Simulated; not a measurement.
# TiS: the crystal squeezed far

An exercise on one series of results from a longer session: the logs are not shown, and one member is left open.

Computed with an electronic-structure code (DFT, PBE, PAW with the program's default frozen-core files, scalar-relativistic, unless a step's input says otherwise).

## The system as given

Symmetry: P-6m2, No. 187, hexagonal system. The conventional cell has a = 3.267 Å, b = 3.267 Å, c = 3.217 Å, α = 90.00°, β = 90.00°, γ = 120.00°. Ti (site symmetry -6m2) is surrounded by 6 S at 2.48 Å. S (site symmetry -6m2) has 6 Ti at 2.48 Å as nearest neighbours.

Coordinates:

```cif
data_structure
_symmetry_space_group_name_H-M 'P 1'
_symmetry_Int_Tables_number 1
_cell_length_a 3.2672
_cell_length_b 3.2672
_cell_length_c 3.2171
_cell_angle_alpha 90.000
_cell_angle_beta 90.000
_cell_angle_gamma 120.000
_cell_volume 29.74
loop_
_atom_site_label
_atom_site_type_symbol
_atom_site_fract_x
_atom_site_fract_y
_atom_site_fract_z
_atom_site_occupancy
Ti1 Ti 0.66667 0.33333 0.00000 1
S1 S 0.00000 0.00000 0.50000 1
```

Whether this phase is the stable one at these pressures isn't tested.

Atoms are numbered in the order of the input: Ti1, S2.

The first run:

Input file input.yaml:

```yaml
crystal:
  lattice:
    - [3.2671707815, 0.0, 0.0]
    - [-1.6335853908, 2.8294528953, 0.0]
    - [0.0, 0.0, 3.21706211]
  atoms:
    - { symbol: Ti, position: [0.6666666667, 0.3333333333, 0.0] }
    - { symbol: S, position: [0.0, 0.0, 0.5] }
kpoints:
  mp_grid: { grid: [13, 13, 11] }
scf:
  occupations: { method: fermi_dirac, width: 0.05 }
hamiltonian:
  xc: pbe
  pseudopotentials: { kind: paw }
output:
  forces: true
  stress: true
relax:
  f_tol: 0.01
  max_steps: 30
  cell: { stress_tol: 0.05, fix: [volume] }
```

The run is started by

```console
$ dft run input.yaml --threads 1 --pin off --max-ram 2048MiB --backend cpu --events-out ev --progress --plain --runs-dir out
```

Steps of the session up to this table: Shape and atoms relaxed at the given volume, PAW; Volume scaled by 1, PAW; Shape and atoms relaxed at 0.9 of the volume, PAW; Volume scaled by 0.9, PAW; Shape and atoms relaxed at 0.85 of the volume, PAW; Volume scaled by 0.85, PAW; Shape and atoms relaxed at 0.7 of the volume, PAW; Volume scaled by 0.7, PAW.

One table of the session follows, with a row left open; its other results are not shown here.

| method | volume over the first | volume (Å³/atom) | pressure (GPa) |
| --- | --- | --- | --- |
| PAW | 1 | 14.870 | 0.18 |
| PAW | 0.9 | 13.383 | 18.57 |
| PAW | 0.85 | 12.639 | 32.15 |
| PAW | 0.7 | ? | ? |

**Question.** Estimate the row for PAW, 0.7.

**Answer.** volume (Å³/atom): 10.409; pressure (GPa): 104.70. In the column «volume (Å³/atom)» it is the lowest.

Time and hardware: 8 timed runs behind this (inputs of 2 atoms) needed 6.8 to 20 s of wall time each (median 9.3 s), on one thread of Arm Neoverse V1. The hosts were shared, so the times are rough. The program was a development build.
